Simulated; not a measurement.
The system is LiPb.

```
Pb Li
1.0
     2.49350    1.43962    2.06267
    -2.49350    1.43962    2.06267
     0.00000   -2.87925    2.06267
Pb Li
1 1
Cartesian
  0.0000 0.0000 0.0000
  0.0000 0.0000 3.0940
```

- Program: an electronic-structure code
- Task: relaxation of cell and atoms
- Functional: PBEsol
- Potentials or basis: built-in PAW
- Cutoff: 420 eV (not typed: the program's choice for these potentials)
- k mesh: 6 × 6 × 6
- Occupations: fermi-dirac, width 0.05 eV
- Spin: no spin polarisation

At the start: volume 22.21 Å³/atom.

Q: Where does the relaxation end?

A: It ends after 5 steps and the volume is 21.52 Å³/atom (-3.1 %); space group Pm-3m (No. 221, to 0.05 Å).

The path:
| step | energy change (eV) | largest force (eV/Å) | volume (Å³) |
| --- | --- | --- | --- |
| 1 | 0.0000 | 0.0000 | 44.43 |
| 2 | -0.0052 | 0.0000 | 42.65 |
| 3 | -0.0057 | 0.0000 | 43.04 |
| 4 | -0.0057 | 0.0000 | 43.04 |
| 5 | -0.0056 | 0.0000 | 43.04 |

Final structure:
```
CELL_PARAMETERS angstrom
2.47751 1.43039 2.02411
-2.47751 1.43039 2.02411
0.00000 -2.86079 2.02411
ATOMIC_POSITIONS crystal
Pb 0.00000 0.00000 0.00000
Li 0.50000 0.50000 0.50000
```

Caveat: the plane-wave basis is chosen anew once the cell has moved, so the energies of steps on either side of that aren't comparable; the PAW data sets come from PBE, with cores solved anew for the run's functional, which leaves a small shift of forces and pressure.

Time and hardware: the PBEsol cell relaxation behind this (2 atoms in its input) took 3.9 s on 2 threads of Arm Neoverse V1, with a peak memory of 0.37 GiB. Command: `dft run input.yaml --threads 2 --pin off --max-ram 5632MiB --backend cpu --events-out ev --progress --plain --runs-dir out`. The host was shared, so the time is rough. The program was a development build.
